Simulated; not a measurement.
K2S (started from an entry of an open crystallographic database), relaxed with r2SCAN, was run under altered settings. All numbers are computed, without spin polarisation but where a row says otherwise.

```
K S
1.0
     0.00000    3.70272    3.70272
     3.70272    0.00000    3.70272
     3.70272    3.70272    0.00000
K S
2 1
Direct
  0.25000 0.25000 0.25000
  0.75000 0.75000 0.75000
  0.00000 0.00000 0.00000
```

The base run's other keys:
```yaml
kpoints:
  mp_grid: { grid: [4, 4, 4] }
hamiltonian:
  xc: r2scan
scf:
  occupations: { method: fixed }
  n_extra_bands: 4
```

It takes 6 iterations with 2637 plane waves at 500 eV and 8 k points, and leaves a mean stress of +0.01 GPa. The gap over this mesh is 2.753 eV.

Outcomes, with energy and stress as changes against the base:

| setting | outcome | ΔF (meV/atom) | Δ mean stress (GPa) | gap on the mesh (eV) | iterations |
| --- | --- | --- | --- | --- | --- |
| scf.occupations: fermi_dirac 0.05 | converged | 0.0 | 0.00 | 2.753 | 6 |
| hamiltonian.dispersion: d4 | converged | -37 | -0.20 | 2.753 | 6 |
| scf.mixing.ndim: 2 | converged | 0.0 | 0.00 | 2.753 | 7 |
| scf.mixing.beta: 0.05 | converged | 0.0 | 0.00 | 2.753 | 8 |
| scf.mixing.ndim: 30 | converged | 0.0 | 0.00 | 2.753 | 6 |
| basis.ecutwfc: 300 | converged, warned | +13.3 | +0.01 | 2.756 | 6 |
| scf.convergence.dr2_threshold: 0.01 | converged, warned | 0.0 | 0.0 | 2.753 | 6 |
| magnetization.initial_magnetization: 0.5 | refused | – | – | – | – |
| kpoints.mp_grid.grid: [1, 1, 8] | converged, warned | +13.4 | -2.25 | 2.784 | 6 |
| scf.occupations: cold 0.001 | converged | 0.0 | 0.00 | 2.753 | 6 |
| hamiltonian.xc: pbesol (cutoff then 420 eV) | converged | – | -0.53 | 2.280 | 6 |
| hamiltonian.xc: pw91 | refused | – | – | – | – |

A dash marks a value that wasn't obtained or can't be compared. Stress is positive in compression. Its mean hides that meshes of lower symmetry stress the axes unequally.

- hamiltonian.dispersion: d4. The free energy moves by -37 meV an atom, the mean stress by -0.20 GPa and the gap on the mesh by 0.000 eV (to 2.753). A pairwise correction adds to energy, forces and stress and leaves the bands alone.
- basis.ecutwfc: 300. 1243 plane waves in place of 2637. The free energy moves by +13.3 meV an atom, the mean stress by +0.01 GPa and the gap on the mesh by +0.002 eV (to 2.756). The basis is too small: these are errors of the cutoff. Warned: cutoff below recommended.
- scf.convergence.dr2_threshold: 0.01. It converges in 6 iterations, as the base does. Even so loose a threshold leaves the results unchanged here, which can't be counted on. Warned: force scf threshold loose, stress scf threshold loose.
- magnetization.initial_magnetization: 0.5. The input is refused before any iteration. Error: inconsistent input (scf.occupations.method, magnetization): a σ = 0 step fill (method: fixed, or a smearing width below the step floor) with no hard lock on the total moment puts the same N_el/2 bands in each spin channel, which gives a total moment of zero, but the starting moments sum to +0.5000 μB […]
- kpoints.mp_grid.grid: [1, 1, 8]. The free energy moves by +13.4 meV an atom, the mean stress by -2.25 GPa and the gap on the mesh by +0.031 eV (to 2.784). The mesh breaks the crystal's symmetry, so the stress, and any force that symmetry no longer fixes, lose it too. The mesh is too coarse. Warned: symmetry narrowed by mesh.
- hamiltonian.xc: pbesol. The cutoff follows the functional, from 500 to 420 eV. The mean stress moves by -0.53 GPa and the gap on the mesh by -0.473 eV (to 2.280). It's another functional on the same cell, so totals aren't comparable.
- hamiltonian.xc: pw91. The program doesn't start. Error: YAML parse error: line 13 column 7: hamiltonian.xc: unknown variant `pw91`, expected one of […]

Within 1 meV an atom, 0.1 GPa and 0.005 eV of the base stay: scf.occupations: fermi_dirac 0.05; scf.mixing.ndim: 2; scf.mixing.beta: 0.05; scf.mixing.ndim: 30; scf.convergence.dr2_threshold: 0.01; scf.occupations: cold 0.001.

Run times: 11 of the runs behind this (inputs of 3 atoms) took 0.69 to 2.3 s of wall time each (median 1.9 s), on 4 threads (processor not recorded). Of these: r2SCAN single point, 2.1 s. Launch command: `dft run input.yaml --threads 4 --pin off --max-ram 3686MiB --backend cpu --events-out ev --progress --plain --runs-dir out`. The program was a development build.
